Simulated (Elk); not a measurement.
Band structure of GaFe$_{3}$

```
Ga Fe
1.0
     3.63803    0.00000    0.00000
     0.00000    3.63803    0.00000
     0.00000    0.00000    3.63803
Ga Fe
1 3
Direct
  0.00000 0.00000 0.00000
  0.00000 0.50000 0.50000
  0.50000 0.50000 0.00000
  0.50000 0.00000 0.50000
```

Atom numbers follow the list: Ga1, Fe2, Fe3, Fe4.

The conventional cell has a = 3.638 Å, b = 3.638 Å, c = 3.638 Å, α = 90.00°, β = 90.00°, γ = 90.00°. Ga (atom 1) is surrounded by 12 Fe at 2.57 Å. Around Fe (atom 2) lie 4 Ga at 2.57 Å and 8 Fe at 2.57 Å.

Structure from Materials Project entry mp-19870 (possibly hypothetical), not relaxed further.

Runs of this kind can end on a higher state of the open shell or of the magnetic order, so this needn't be the ground state of the method.

Level of theory: DFT, PBE, all-electron APW+lo, Dirac cores, scalar-relativistic bands (Elk 11.2.3 with local patches).

Sampling and basis: a Γ-centred 9×9×9 k mesh, Fermi–Dirac smearing of 0.0544 eV, R·Kmax = 8 on the mean sphere radius, lmax = 10, spin-polarised from start moments Fe2 up, Fe3 up, Fe4 up, ending with a cell moment of 6.92 μB; no run of a second program bears this one out, and levels, gaps and moments can depend on Elk's basis and start.

Points in fractions of the reciprocal vectors of this cell: Γ (0, 0, 0), X (0, 0.5, 0), M (0.5, 0.5, 0), R (0.5, 0.5, 0.5). The path joins them by straight lines in the order Γ–X–M–Γ–R–X–R–M; legs that retrace an earlier one aren't tabulated. Energies are in eV from the Fermi level.

**Question.** Is there a gap?

**Answer.** none: bands cross the Fermi level, a metal.

**Question.** List the levels between -5 and 5 eV at the symmetry points.

**Answer.** 
Γ spin-up: -3.92 (×2), -3.69 (×3), -1.82 (×3), -1.16 (×2), -0.53, -0.05 (×3), 0.39 (×3)
Γ spin-down: -3.70, -2.34 (×2), -2.00 (×3), 0.49 (×3), 0.68 (×3), 1.82 (×2), 1.90, 2.11 (×3)
X spin-up: -4.29, -3.67 (×2), -3.36, -2.84, -2.28 (×2), -2.24, -2.22, -1.85, -1.57 (×2), -1.51, -1.04, -0.05, 4.91 (×2)
X spin-down: -2.54, -2.16 (×2), -1.68, -1.12, -0.64 (×2), -0.11, 0.24, 0.62 (×2), 0.83, 0.84, 1.86, 2.11
M spin-up: -3.94, -3.47, -3.03 (×2), -3.03, -2.18 (×2), -1.95 (×2), -1.85, -1.55, -1.22, -1.11, -1.01, 0.77 (×2)
M spin-down: -4.74 (×2), -2.63, -2.21, -1.47, -1.16 (×2), -0.46 (×2), 0.35, 0.67 (×2), 0.91, 0.92, 1.16, 1.29, 2.85 (×2)
R spin-up: -4.12 (×3), -2.53 (×3), -2.38 (×3), -1.89 (×3), -1.58 (×2), -0.35 (×3), -0.30, 1.70, 4.76 (×3)
R spin-down: -2.87 (×3), -2.32 (×3), -0.51 (×3), -0.07, 0.89 (×3), 1.11 (×2), 1.89 (×3), 3.56

Run time: the Elk run behind this (4 atoms in its input) took 9.4 min of wall time on one thread (processor not recorded).
